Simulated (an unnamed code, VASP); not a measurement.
# One calculation of MoSe2, two programs

File INCAR:

```
SYSTEM = MoSe2
ALGO     = Fast           ! electronic algorithm
EDIFF    = 1E-7           ! SCF threshold, eV
ENCUT    = 520            ! plane-wave cutoff, eV
GGA      = CA             ! functional
ISIF     = 2              ! what is computed and relaxed
ISMEAR   = -1             ! smearing method
LASPH    = .True.         ! aspherical terms in the spheres
LCHARG   = .False.        ! write CHGCAR
LMAXMIX  = 4              ! l up to which the mixer works
LREAL    = .False.        ! projectors in reciprocal space
LWAVE    = .False.        ! write WAVECAR
NBANDS   = 35             ! bands
NELM     = 80             ! most SCF steps
PREC     = Accurate       ! precision mode
SIGMA    = 0.05           ! smearing width, eV
```

Contents of KPOINTS:

```
k-points
0
Gamma
  9 9 2
  0 0 0
```

File POSCAR:

```
MoSe2
1.0
    3.2880000000      0.0000000000      0.0000000000
   -1.6440000000      2.8474915276      0.0000000000
    0.0000000000      0.0000000000     12.9000000000
Mo Se
2 4
Direct
    0.6666666667      0.3333333333      0.7500000000
    0.3333333333      0.6666666667      0.2500000000
    0.6666666667      0.3333333333      0.3750000000
    0.3333333333      0.6666666667      0.8750000000
    0.6666666667      0.3333333333      0.1250000000
    0.3333333333      0.6666666667      0.6250000000
```

File KPOINTS_OPT:

```
path GMKGALHA,LM,KH
15
line-mode
reciprocal
 0.0000000000  0.0000000000  0.0000000000  G
 0.5000000000  0.0000000000  0.0000000000  M

 0.5000000000  0.0000000000  0.0000000000  M
 0.3333333333  0.3333333333  0.0000000000  K

 0.3333333333  0.3333333333  0.0000000000  K
 0.0000000000  0.0000000000  0.0000000000  G

 0.0000000000  0.0000000000  0.0000000000  G
 0.0000000000  0.0000000000  0.5000000000  A

 0.0000000000  0.0000000000  0.5000000000  A
 0.5000000000  0.0000000000  0.5000000000  L

 0.5000000000  0.0000000000  0.5000000000  L
 0.3333333333  0.3333333333  0.5000000000  H

 0.3333333333  0.3333333333  0.5000000000  H
 0.0000000000  0.0000000000  0.5000000000  A

 0.5000000000  0.0000000000  0.5000000000  L
 0.5000000000  0.0000000000  0.0000000000  M

 0.3333333333  0.3333333333  0.0000000000  K
 0.3333333333  0.3333333333  0.5000000000  H
```

Contents of input.yaml:

```yaml
crystal:
  lattice:
    - [3.288, 0.0, 0.0]
    - [-1.644, 2.8474915276, 0.0]
    - [0.0, 0.0, 12.9]
  atoms:
    - { symbol: Mo, position: [0.6666666667, 0.3333333333, 0.75] }
    - { symbol: Mo, position: [0.3333333333, 0.6666666667, 0.25] }
    - { symbol: Se, position: [0.6666666667, 0.3333333333, 0.375] }
    - { symbol: Se, position: [0.3333333333, 0.6666666667, 0.875] }
    - { symbol: Se, position: [0.6666666667, 0.3333333333, 0.125] }
    - { symbol: Se, position: [0.3333333333, 0.6666666667, 0.625] }
hamiltonian:
  xc: lda
  pseudopotentials: { kind: paw }
kpoints:
  mp_grid: { grid: [9, 9, 2] }
  band_path:
    path:
      - [[0.0, 0.0, 0.0], [0.5, 0.0, 0.0], [0.3333333333, 0.3333333333, 0.0], [0.0, 0.0, 0.0], [0.0, 0.0, 0.5], [0.5, 0.0, 0.5], [0.3333333333, 0.3333333333, 0.5], [0.0, 0.0, 0.5]]
      - [[0.5, 0.0, 0.5], [0.5, 0.0, 0.0]]
      - [[0.3333333333, 0.3333333333, 0.0], [0.3333333333, 0.3333333333, 0.5]]
    npoints: 14
scf:
  occupations: { method: fermi_dirac, width: 0.05 }
  n_extra_bands: 15
output:
  forces: true
  stress: true
  eigenvalues: true
  fatbands: false
  write_density: true
  write_potential: true
  elf: true
  volumetric_format: npy
```

Alike in both runs: task band structure; functional LDA; k mesh 9 × 9 × 2; occupations fermi-dirac, width 0.05 eV; no spin polarisation.

|  | VASP | unnamed code |
| --- | --- | --- |
| version | VASP 6.6.1 | unnamed code |
| potentials or method | VASP PAW LDA potentials, release 64 (Mo_sv, Se) | unnamed-code PAW |
| plane-wave cutoff (eV) | 520 | 420 |
| valence electrons in the cell | 52 | 92 |

```csv
,VASP,unnamed code,unnamed code less VASP
gap on the k mesh at the Fermi level (eV),0.85,0.87,+0.012
least direct gap on the mesh (eV),1.37,1.37,-0.002
gap along the band path (eV),0.79,0.80,+0.009
pressure (GPa),1.2,0.6,-0.57
largest component of the traceless stress (GPa),3.52,3.42,-0.102
rms of the force components (eV/Å),0.312,0.274,-0.0376
```

Atom by atom the forces differ by 0.038 eV/Å (rms over components). The two sets of potentials don't hold the same shells in valence.

Caveats: the cell's inner coordinates are idealised or old, which leaves forces on the atoms; the k mesh misses the band edges, so the gap on the mesh is wider than the one along the path (unnamed code); the PAW data sets come from PBE, with cores solved anew for the run's functional, which leaves a small shift of forces and pressure (unnamed code). Expect the measured gap to be larger: semilocal functionals such as LDA lack the derivative discontinuity.

How long it took:

- unnamed code: 22 s of wall time on 2 threads of an Intel Xeon at 2.5 GHz (Skylake/Cascade Lake), started by `dft run input.yaml --threads 2 --pin off --max-ram 5632MiB --backend cpu --events-out ev --progress --plain --runs-dir out`.

Each run was timed once on a shared host, so it is rough. A time includes anything else that the run computed. The unnamed code was a development build. These times show the scale of the cost.
